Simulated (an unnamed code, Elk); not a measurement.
# ZnS at several volumes, all electrons

```
Zn S
1.0
     0.00000    2.70465    2.70465
     2.70465    0.00000    2.70465
     2.70465    2.70465    0.00000
Zn S
1 1
Direct
  0.00000 0.00000 0.00000
  0.75000 0.75000 0.75000
```

Atoms are numbered in the order listed.

The cell is COD entry 9000107, as deposited and not checked against the literature; nothing was relaxed.

Computed with DFT, PBE, all-electron APW+lo, Dirac cores, scalar-relativistic bands (Elk 11.2.3 with local patches).

Settings: a Γ-centred 9×9×9 k mesh, Fermi–Dirac smearing of 0.0272 eV, R·Kmax = 8 on the mean sphere radius, lmax = 10, no spin polarisation; local orbitals for empty d or f shells were added to the species files; the unnamed code's LAPW agrees with Elk's plain run of this crystal within 0.15 eV in the gap (where the two part, Elk's levels and gaps are left out).

Sphere radii are held at Zn 2.12, S 1.94 bohr in all runs.

```tsv
run	gap on the k mesh (eV)	sphere charge Zn1 (e)	sphere charge S2 (e)
V/V(cell) = 0.94	2.36	28.432	13.767
V/V(cell) = 0.96	?	28.413	13.754
V/V(cell) = 0.98	2.18	28.395	13.742
V/V(cell) = 0.99	2.14	28.387	13.736
V/V(cell) = 1	2.09	28.379	13.731
V/V(cell) = 1.01	2.05	28.371	13.725
V/V(cell) = 1.02	2.01	28.363	13.720
V/V(cell) = 1.04	?	28.349	13.710
V/V(cell) = 1.06	?	28.335	13.700
```

Give the missing entry: row "V/V(cell) = 1.04", column "gap on the k mesh (eV)".

1.92.

Fill in "gap on the k mesh (eV)" for the row "V/V(cell) = 0.96".

2.27.

Give the missing entry: row "V/V(cell) = 1.06", column "gap on the k mesh (eV)".

1.84.

Wall times with 2 atoms in the input: unnamed code, 17 s, on one thread of Arm Neoverse N1 or Intel Xeon Platinum 8259CL (Skylake/Cascade Lake), where recorded. Each time covers all that its run computed. Some hosts were shared, so the times are rough. The unnamed code was a development build.
